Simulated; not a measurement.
**Two states of FeAgO2**

```
Ag O Fe
1.0
     1.52190    0.87867    6.20625
    -3.04380    1.75733   12.41249
     0.00000   -1.75734    6.20625
Ag O Fe
2 4 2
Cartesian
  0.0000 0.0000 0.0000
  -1.5219 0.8787 6.2062
  0.0000 0.0000 2.0704
  -1.5219 0.8787 8.2766
  0.0000 0.0000 16.5483
  -1.5219 0.8787 22.7546
  0.0000 0.0000 9.3094
  -1.5219 0.8787 15.5156
```

Method: PBE, with U_eff = 3.92 eV on Fe d (all-electron-ortho-atomic projectors); PAW, plane waves to 420 eV, 7×4×7 Γ-centred mesh, tetrahedron occupations, atoms fixed.

State A: Fe7 up, Fe8 up (collinear spin). State B: Fe7 down, Fe8 up (collinear spin).

**Question.** Compare the two self-consistent states.

**Answer.** State B is lower by 7.9 meV an atom at zero smearing.

```csv
state,free energy (meV/atom),largest moment in a small sphere (μB),net moment (μB/cell),gap on mesh (eV),pressure (GPa),largest force (eV/Å)
A,7.9,3.94,10.00,0.94,5.8,0.04
B,0.0,3.91,0.00,1.09,5.3,0.12
```

Origin: a database entry at a rescaled volume. Caveats: empty levels are not fully converged; gaps of Fe, Co and Ni magnets come out low on these datasets; forces and stress under tetrahedra may miss the slope of the energy; an odd or shifted mesh can miss the band edges, so this level's true gap may be smaller.

Of two timed runs behind this (inputs of 8 atoms), the shorter needed 68 s of wall time and the longer 2.4 min, on one thread (processor not recorded). The program was a development build.
